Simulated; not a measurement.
**Settings compared: NbS₂Cl₂**

Input:

```yaml
crystal:
  lattice:
    - [6.360276, 0.0, 0.0]
    - [3.180138, -5.618176, 0.0]
    - [2.43662, 0.0, -6.327795]
  atoms:
    - { symbol: Cl, position: [0.4291, 0.5846, 0.2347] }
    - { symbol: Cl, position: [0.9863, 0.5846, 0.7653] }
    - { symbol: Cl, position: [0.5709, 0.4154, 0.7653] }
    - { symbol: Cl, position: [0.0137, 0.4154, 0.2347] }
    - { symbol: Nb, position: [0.1295, 0.741, 0.0] }
    - { symbol: Nb, position: [0.8705, 0.259, 0.0] }
    - { symbol: S, position: [0.8532, 0.0, 0.3242] }
    - { symbol: S, position: [0.1468, 0.0, 0.6758] }
    - { symbol: S, position: [0.6559, 0.0, 0.1477] }
    - { symbol: S, position: [0.3441, 0.0, 0.8523] }
  symmetry: { tolerance: 0.0003 }
kpoints:
  mp_grid: { grid: [4, 4, 3], shift: [0, 0, 0] }
magnetization:
  spin_polarized: false
scf:
  occupations: { method: fermi_dirac }
hamiltonian:
  pseudopotentials: { kind: paw }
  xc: pbe
basis:
  ecutwfc: 420
output:
  forces: true
  stress: true
  eigenvalues: true
```

Run with:

```bash
dft run input.yaml --threads 1 --pin off --max-ram 2560MiB --backend cpu --events-out ev --progress --plain --runs-dir out
```

Origin of the cell: a database entry, scaled a little.

The smearing width isn't typed, so it takes its default of 0.1 eV.

Output of this run (shortened):

```
SCF iter   1: F=—  HF=-17041.064023 eV  Δρ=4.44e-3  dr2=3.28e-2
SCF iter   2: F=—  HF=-17041.067217 eV  Δρ=2.43e-3  dr2=5.57e-3
SCF iter   3: F=—  HF=-17041.071201 eV  Δρ=1.10e-3  dr2=1.51e-3
SCF iter   4: F=—  HF=-17041.072458 eV  Δρ=1.66e-4  dr2=6.61e-5
SCF iter   5: F=—  HF=-17041.072453 eV  Δρ=4.41e-5  dr2=6.72e-6
SCF iter   6: F=—  HF=-17041.072460 eV  Δρ=1.50e-5  dr2=6.96e-7
SCF iter   7: F=—  HF=-17041.072460 eV  Δρ=5.05e-6  dr2=1.02e-7
SCF iter   8: F=-17041.072460 eV  HF=-17041.072460 eV  Δρ=1.53e-6  dr2=8.43e-9
SCF 1 converged in 8 iterations: F = -17041.072460 eV  dr2 = 8.43e-9
SCF converged after 8 iterations
Free energy (F): -17041.072460 eV
Harris-Foulkes:  -17041.072460 eV  (|F-HF|=7.49e-9)
Internal energy: -17041.071888 eV  (E = F + TS)
E sigma→0 (E₀):  -17041.072174 eV
Entropy (-TS):   -0.000572 eV (-0.057 meV/atom)
Fermi energy:    6.793662 eV
--- Per-component energies (eV) ---
  E_band       = -505.201965
  E_kinetic    = 1851.773657
  E_local      = -4753.709113  (includes V_loc(G=0)·N_el)
  E_nonlocal   = 466.390735
  E_hartree    = 1704.766188
  E_xc         = -1164.757512
  E_vxc        = -1259.397234  (∫ρ·V_xc dr)
  E_paw        = -11183.426207  (= ΣΔE_a)
  E_vpaw       = -219.792381  (= ΣTr[D̂ρ^β])
  E_aug_tail   = 0.000380  (compensation charges beyond the density's cutoff)
  E_ewald      = -3962.110016
  E_smearing   = -0.000572  (= −TS)
  Σ components = -17041.072460   (vs F -17041.072460, Δ=0.00e0)
--- Forces (eV/Å), atoms counted from 1 ---
  atom   1  Cl    -0.120027     0.037407     0.476759
  atom   2  Cl     0.120027     0.037407    -0.476759
  atom   3  Cl     0.120027    -0.037407    -0.476759
[… 2 lines left out …]
  atom   6  Nb     0.000000     0.125610    -0.000000
  atom   7  S      0.084537    -0.000000     0.355524
  atom   8  S     -0.084537     0.000000    -0.355524
  atom   9  S      0.217078    -0.000000     0.344331
  atom  10  S     -0.217078     0.000000    -0.344331
  max |Σ_I F_I| component: 5.55e-17 eV/Å
--- Stress (GPa, compression-positive) ---
       -0.996113       0.000000      -0.041138
        0.000000      -1.383788       0.000000
       -0.041138       0.000000      -1.686945
  P = ⅓ Tr σ = -1.3556 GPa (-13.556 kbar)
```

The same input was run again with these changes:

1. `kpoints.mp_grid.grid` [4, 4, 3] → [5, 5, 4]; `scf.mixing.algorithm` default → broyden; `scf.mixing.beta` default → 0.1
2. `scf.n_extra_bands` default → 32; `accuracy` default → high; `hamiltonian.hubbard` default → { sites: [{ species: Nb, l: d, u_eff: 8.0 }], double_counting: fll }
3. `scf.convergence.dr2_threshold` default → 1.0e-09; `crystal.symmetry` { tolerance: 0.0003 } → { detect: false }
4. `scf.initial_density.chi_scale` default → 0.3

| run | end | SCF iterations | P (GPa) | max force component (eV/Å) | moment (μB) | ΔE(σ→0) (meV/atom) |
| --- | --- | --- | --- | --- | --- | --- |
| base | converged | 8 | -1.36 | 0.477 | – | 0 |
| 1 | converged | 12 | -1.36 | 0.477 | – | -0.01 |
| 2 | converged | 17 | 1.23 | 0.651 | – | – |
| 3 | converged | 10 | -1.36 | 0.477 | – | 0.00 |
| 4 | converged | 13 | -1.36 | 0.477 | – | 0.00 |

Energies are compared only where functional, datasets, charge and starting cell are the same.

The base run ran for 6.6 s of wall time on 1 CPU thread(s) of a shared host, from the program's own first density.
